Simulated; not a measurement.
# ZnS with a Zn vacancy: Gradients around a point defect

Defect: a Zn vacancy, cell charge -2, 31 atoms; a supercell of ZnS (space group P6_3mc) built from a COD entry, with the ions relaxed around the defect (PBE).

Space group P3m1 (No. 156); a = 7.6454, c = 12.5200 Å, γ = 120.00°.

```csv
site,Wyckoff,site symmetry,x,y,z
Zn1,3d,.m.,0.9838,0.4919,0.9908
Zn4,1a,3m.,0.0000,0.0000,0.5022
Zn5,3d,.m.,0.0009,0.5004,0.5019
Zn8,3d,.m.,0.1618,0.3236,0.2449
Zn10,1c,3m.,0.6667,0.3333,0.2453
Zn12,3d,.m.,0.3334,0.1667,0.7604
Zn13,1b,3m.,0.3333,0.6667,0.7548
S16,1a,3m.,0.0000,0.0000,0.1824
S17,3d,.m.,0.0011,0.5006,0.1857
S20,1a,3m.,0.0000,0.0000,0.6878
S21,3d,.m.,0.9992,0.4996,0.6879
S24,3d,.m.,0.1669,0.3338,0.4372
S26,1c,3m.,0.6667,0.3333,0.4369
S28,3d,.m.,0.3172,0.1586,0.9416
S29,1b,3m.,0.3333,0.6667,0.9398
```

One atom of each set is listed.

The vacancy sits at fractional position (0.0000, 0.0000, 0.0000).

All values are calculated (DFT, PBE, plane waves and PAW, scalar-relativistic, 420 eV cutoff, Γ-centred 3×3×2 k-points, Fermi–Dirac smearing 0.01 eV, cell charge -2), not measured.

V_zz is the principal component of the electric field gradient with the largest magnitude, η = (V_xx − V_yy)/V_zz and C_Q = eQV_zz/h.

Moments used: Q(33S) = -69.40 mb; Q(67Zn) = 122.0 mb.

The last gradient column comes from a run on the pure host: its own cell of 8 atoms at the same lattice, PBE, 10×10×3 k-points, ions relaxed with PBE. Small differences can come from the two k-meshes.

Question: What gradients do the nuclei at and around the defect feel?

Answer: The run is not spin-polarised.

```
site  atoms alike  distance (Å)  V_zz (10²¹ V/m²)     η  C_Q (MHz)  V_zz (η) in the pure host
 S28            3          2.22             -7.49  0.24       12.6                0.18 (0.00)
 S16            1          2.28             -8.11  0.00       13.6                0.11 (0.00)
Zn12            3          3.72             -4.45  0.14      -13.1              -0.007 (0.00)
 Zn8            3          3.74             -3.43  0.49      -10.1              -0.007 (0.00)
 Zn1            3          3.83             -4.94  0.98      -14.6                0.15 (0.00)
 S20            1          3.91              1.25  0.00      -2.10                0.11 (0.00)
 S26            1          7.03             -0.44  0.00      0.735                0.18 (0.00)
 Zn5            3          7.32             -0.68  0.65      -1.99                0.15 (0.00)
```

The nearest sites are listed, then the nearest (where missing) and the farthest of each element: 8 of 15 sites, with |V_zz| up to 2.14 on the others.

Against the pure host, among the host's own atoms, the gradient tensor moves most on S16 at 2.28 Å, by 8.22 along its most changed direction (V_zz from 0.11 to -8.11); on Zn5, the farthest listed (7.32 Å), it moves by 0.82. On S28 and Zn1 the largest value lies along another axis than in the host, so the two V_zz can't be compared directly. On S16, S26 and Zn5 the defect's part outweighs the host's, and V_zz turns sign along the same axis.

The defect repeats with the cell of 31 atoms, so it feels its images. Zn1, S26 and Zn5 lie about as near to a second image as to the first, so V_zz and η there (zeros too) aren't those beside a lone defect. A uniform background compensates the cell's charge. Where η is near 1 the sign of V_zz means little.

Of two timed runs behind this (inputs of 8 to 31 atoms), the shorter took 65 s of wall time and the longer 6.2 min, on one thread of Arm Neoverse N1 or Arm Neoverse V2. Launch command: `dft run input.yaml --threads 1 --pin off --max-ram 3072MiB --backend cpu --events-out ev --progress --plain --runs-dir out`. The machines were shared, so the times are rough. The program was a development build.
